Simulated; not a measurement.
# LaTe2: the relaxed cell by functional

The starting cell is an entry of the Crystallography Open Database (1985):

```xyz
6
Lattice="4.5560 0.0000 0.0000 0.0000 4.5560 0.0000 0.0000 0.0000 9.1760" Properties=species:S:1:pos:R:3 pbc="T T T"
La    2.2780    0.0000    2.5234
La    0.0000    2.2780    6.6526
Te    0.0000    0.0000    0.0000
Te    2.2780    2.2780    0.0000
Te    2.2780    0.0000    5.8543
Te    0.0000    2.2780    3.3217
```

Atoms and cell were relaxed at zero pressure with plane-wave PAW DFT (one set of PAW datasets, made under PBE, for all functionals; 420 eV; 7×7×4 Γ-centred mesh, fermi-dirac occupations of width 0.100 eV; no spin polarisation, no spin-orbit coupling, no dispersion correction), keeping the symmetry (P4/nmm, No. 129).

Problem. What cells and energies do LDA, PBEsol, PBE give?

Solution. The relaxed conventional cells:

```tsv
functional	a (Å)	c (Å)	volume (Å³/atom)	formation energy (eV/atom)
LDA	4.457	9.052	29.97	-1.432
PBEsol	4.488	9.131	30.65	-1.419
PBE	4.562	9.294	32.24	-1.401
the entry	4.556	9.176	31.74	–
```

LDA gives the smallest volume and PBE the largest, 7.6 % more, the usual order, since LDA overbinds and PBE's gradient terms loosen the lattice. Against the entry's volume: LDA -5.6 %, PBEsol -3.4 %, PBE +1.6 %; PBE comes nearest. The formation energies span 0.03 eV an atom, lowest under LDA.

Caveats: each relaxation keeps the start's symmetry, so a distorted cell may lie lower; computed cells are at 0 K with fixed nuclei, while the entry holds thermal expansion, often some tenths of a per cent in volume and more in soft crystals; no spin-orbit coupling, which moves formation energies of heavy elements; formation energies are at zero smearing against the elements' usual phases under the same functional, gases as free molecules, uncorrected.

Timing: 4 timed runs behind this (inputs of 6 atoms) needed 54 to 79 s of wall time each, on 2 threads of Arm Neoverse V1. Launch command: `dft run input.yaml --threads 2 --pin off --max-ram 5632MiB --backend cpu --events-out ev --progress --plain --runs-dir out`. The hosts were shared, so the times are rough. The program was a development build.
